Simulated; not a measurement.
# RbBr: strong compression

The task here is to estimate one member of a computed series from the others.

Program: an electronic-structure code. Level of theory: DFT r²SCAN, with the methods named in each step. These are calculated values, not measurements.

### The system as given

It takes space group Fm-3m (No. 225, cubic). Conventional cell: a = 6.912 Å, b = 6.912 Å, c = 6.912 Å, α = 90.00°, β = 90.00°, γ = 90.00°. Around Rb (site symmetry m-3m) lie 6 Br at 3.46 Å. Around Br (site symmetry m-3m) lie 6 Rb at 3.46 Å.

Coordinates:

```cif
data_structure
_symmetry_space_group_name_H-M 'Fm-3m'
_symmetry_Int_Tables_number 225
_cell_length_a 6.9119
_cell_length_b 6.9119
_cell_length_c 6.9119
_cell_angle_alpha 90.000
_cell_angle_beta 90.000
_cell_angle_gamma 90.000
_cell_volume 330.21
loop_
_atom_site_label
_atom_site_type_symbol
_atom_site_symmetry_multiplicity
_atom_site_Wyckoff_symbol
_atom_site_fract_x
_atom_site_fract_y
_atom_site_fract_z
_atom_site_occupancy
Rb1 Rb 4 a 0.00000 0.00000 0.00000 1
Br1 Br 4 b 0.50000 0.00000 0.00000 1
```

The file gives the conventional cell by its symmetry; the runs use the cell typed in the input.

Whether this phase is the stable one at these pressures isn't tested.

Atoms are numbered in the order of the input: Rb1, Br2.

The first run:

Contents of input.yaml:

```yaml
crystal:
  lattice:
    - [0.0, 3.4559503595, 3.4559503595]
    - [3.4559503595, 0.0, 3.4559503595]
    - [3.4559503595, 3.4559503595, 0.0]
  atoms:
    - { symbol: Rb, position: [0.0, 0.0, 0.0] }
    - { symbol: Br, position: [0.5, 0.5, 0.5] }
kpoints:
  mp_grid: { grid: [7, 7, 7] }
  band_path:
    path:
      - [0.0, 0.0, 0.0]
      - [0.5, 0.0, 0.5]
      - [0.625, 0.25, 0.625]
      - [0.375, 0.375, 0.75]
      - [0.0, 0.0, 0.0]
      - [0.5, 0.5, 0.5]
      - [0.5, 0.25, 0.75]
      - [0.5, 0.0, 0.5]
    npoints: 14
scf:
  occupations: { method: fermi_dirac, width: 0.03 }
hamiltonian:
  xc: r2scan
  pseudopotentials: { kind: all_electron, lapw: { basis_error: 0.001 } }
output:
  forces: true
  stress: true
  eigenvalues: true
  populations: true
```

The run is started by

```sh
$ dft run input.yaml --threads 1 --pin off --max-ram 2048MiB --backend cpu --events-out ev --progress --plain --runs-dir out
```

Among the steps run: The reference volume, LAPW; Volume scaled by 1, crystal datasets; Volume scaled by 0.55, LAPW; Volume scaled by 0.45, LAPW; Volume scaled by 0.4, LAPW; Volume scaled by 0.4, crystal datasets.

One table of the session follows, with a row left open; its other results are not shown here.

```
          method  volume over the first  volume (Å³/atom)  pressure (GPa)  gap on the k mesh (eV)
            LAPW                      1            41.276            0.08                    4.90
            LAPW                   0.55            22.702           38.43                    4.49
            LAPW                   0.45            18.574           82.79                    2.75
            LAPW                    0.4            16.511          124.68                    1.33
             PAW                      1            41.276            0.09                    4.90
             PAW                   0.55                 ?               ?                       ?
             PAW                   0.45            18.574           82.99                    2.74
             PAW                    0.4            16.511          125.01                    1.31
crystal datasets                      1            41.276            0.08                    4.90
crystal datasets                    0.4            16.511          124.68                    1.33
```

Q: Estimate the row for PAW, 0.55 from the others.

As computed: volume (Å³/atom): 22.702; pressure (GPa): 38.50; gap on the k mesh (eV): 4.48.

Caveats from the session: Rows by PAW come from runs of the same series that aren't printed here. Warnings in the runs' records: gradients without spin orbit, stress scf threshold loose, crystal datasets made.

Run times: 14 timed runs behind this (inputs of 2 atoms) needed 1.9 to 7.7 s of wall time each (median 4.2 s), on one thread of Intel Xeon Platinum 8488C (Sapphire Rapids). The hosts were shared, so the times are rough. The program was a development build.
